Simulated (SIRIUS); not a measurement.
## Ac in SIRIUS: convergence with wave cutoff

Ac:

```
CELL_PARAMETERS angstrom
0.00000 2.65550 2.65550
2.65550 0.00000 2.65550
2.65550 2.65550 0.00000
ATOMIC_POSITIONS crystal
Ac 0.00000 0.00000 0.00000
```

| Item | Value |
| --- | --- |
| Program | SIRIUS 7.12.0 |
| Task | single point |
| Functional | PBE |
| Potentials or basis | in-house norm-conserving actinide files, PBE (scalar relativistic) |
| Cutoff | 218 eV |
| Density cutoff | 871 eV |
| k mesh | 9 × 9 × 9 |
| Occupations | gaussian, width 0.05 eV |
| Spin | no spin polarisation |

These are the settings of the first run; the series varies wave cutoff, with any setting tied to it.

Hardware: 1 thread of Intel(R) Xeon(R) Platinum 8488C (Sapphire Rapids) (shared host).

| wave cutoff | energy less the tightest run, at zero smearing (meV/atom) | pressure (GPa) | SCF cycles | CPU time (s) | peak memory (GiB) |
| --- | --- | --- | --- | --- | --- |
| 217.7 eV | 283297.03 | -1992.20 | 12 | 6.8 | 0.17 |
| 313.5 eV | 81278.53 | -1070.27 | 16 | 10 | 0.18 |
| 426.7 eV | 10985.99 | -270.11 | 20 | 20 | 0.18 |
| 557.3 eV | 405.20 | -13.31 | 26 | 24 | 0.19 |
| 705.3 eV | 1.78 | 6.12 | 24 | 47 | 0.2 |
| 870.8 eV | 0.68 | 6.21 | 24 | 71 | 0.24 |
| 1151.6 eV | 0.36 | 6.20 | 22 | 100 | 0.33 |
| 1471.6 eV | 0.00 | 6.20 | 23 | 140 | 0.42 |

Against the tightest run, the energy stays within 1 meV/atom from 870.8 eV on; the pressure stays within 0.1 GPa from 705.3 eV on. The tightest run that finished is the yardstick and may itself not be fully converged.
